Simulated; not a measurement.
## ScAl: zone-centre modes

Method: DFT PBE, scalar-relativistic, plane waves, PAW. Cutoff 420 eV, 12×12×12 k-points (Γ-centred), Fermi-Dirac smearing of 0.15 eV. No spin polarisation. Phonons by linear response, acoustic sum rule imposed.

Equilibrium structure at this level:
```
CELL_PARAMETERS angstrom
3.38272 0.00000 0.00000
0.00000 3.38272 0.00000
0.00000 0.00000 3.38272
ATOMIC_POSITIONS crystal
Sc 0.50000 0.50000 0.50000
Al 0.00000 0.00000 0.00000
```

In a metal, frequencies and elastic constants depend on the k mesh and the smearing, soft modes and shear constants most.

Task: Is this structure stable against zone-centre distortions?

Result: Yes, at Γ: no optical mode is imaginary. Strains and other wave vectors aren't tested by this run.

Task: List the optical modes at Γ (i marks imaginary ones).

Result:
```json
{"frequency (cm⁻¹)": "278", "degeneracy": "3"}
```

Timing: a run of the PBE phonon calculation behind this took 7.5 s (wall time) on one thread of AMD EPYC 9R45 (Zen 5), with a peak memory of 0.64 GiB. The host was shared with other jobs. The program was a development build.
